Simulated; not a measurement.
# TiRh: a hydrostatic pressure series

An exercise on one series of results from a longer session: the logs are not shown, and one member is left open.

Program: an electronic-structure code. Level of theory: DFT PBE, scalar-relativistic, plane waves, PAW. These are calculated values, not measurements.

1 further run of the same task is left out (set aside as unsound or not needed).

**The structure to begin with**

The structure is tetragonal, space group P4/mmm (No. 123). Conventional cell: a = 2.966 Å, b = 2.966 Å, c = 3.407 Å, α = 90.00°, β = 90.00°, γ = 90.00°. Around Ti (site symmetry 4/mmm) lie 8 Rh at 2.70 Å and 4 Ti at 2.97 Å. Rh (site symmetry 4/mmm) is surrounded by 8 Ti at 2.70 Å and 4 Rh at 2.97 Å.

As a file:

```
Ti Rh
1.0
     2.96601    0.00000    0.00000
     0.00000    2.96601    0.00000
     0.00000    0.00000    3.40660
Ti Rh
1 1
Cartesian
  1.4830 1.4830 1.7033
  0.0000 0.0000 0.0000
```

This cell was relaxed beforehand with the same method: volume 14.98 Å³/atom, gap on the mesh none (metal).

Set-up of the first run:

Input file input.yaml:

```yaml
crystal:
  lattice:
    - [2.9940433577, 0.0, 0.0]
    - [0.0, 2.9940433577, 0.0]
    - [0.0, 0.0, 3.4387952154]
  atoms:
    - { symbol: Ti, position: [0.5, 0.5, 0.5] }
    - { symbol: Rh, position: [0.0, 0.0, 0.0] }
basis:
  ecutwfc: 420
kpoints:
  mp_grid: { grid: [14, 14, 12] }
hamiltonian:
  xc: pbe
scf:
  occupations: { method: gaussian, width: 0.1 }
output:
  forces: true
  stress: true
  eigenvalues: true
relax:
  adjacent_minimum: "off"
  f_tol: 0.008
  max_steps: 50
  cell: { stress_tol: 0.08, p_target: -3.0 }
```

Among the steps run: Relaxing at -3 GPa; 3 GPa; Relaxing at 8 GPa; Target pressure 15 GPa; Relaxing at 30 GPa; Target pressure 60 GPa.

One table of the session follows, with a row left open; its other results are not shown here.

Lengths are those of the vectors of the cell that was run:

```
P (GPa)  V (Å³/atom)  a (Å)  b (Å)  c (Å)  ΔH (eV/atom)
     -3        15.23  2.982  2.982  3.426        -0.283
      0        14.98  2.966  2.966  3.407         0.000
      3        14.76  2.951  2.951  3.391         0.278
      8            ?      ?      ?      ?             ?
     15        14.00  2.898  2.898  3.332         1.354
     30        13.27  2.848  2.848  3.274         2.628
     60        12.23  2.762  2.762  3.206         5.009
```

Estimate the missing values for P (GPa) = 8.

Worked estimate for «V (Å³/atom)». A straight line through the neighbours (3, 14.76) and (15, 14.00) gives 14.76 + (14.00 − 14.76) × (8 − 3) / (15 − 3) = 14.44; a parabola fitted to 4 rows on both sides gives 14.42.

**Answer.** V (Å³/atom): 14.41; a (Å): 2.927; b (Å): 2.927; c (Å): 3.365; ΔH (eV/atom): 0.733. In «V (Å³/atom)» the line misses by +0.03 and the parabola by +0.01.

ΔH is E + PV over the energy at zero pressure; a, b and c are the vectors of the computed cell. 

Limits of these values: Other structures may take over in this range; these runs cannot find them.

Timing: 7 timed runs behind this (inputs of 2 atoms) needed 29 to 52 s of wall time each (median 31 s), on one thread of Arm Neoverse V2 (where recorded). Of these: PBE cell relaxation, 34 s. Some hosts were shared with other jobs. The program was a development build.
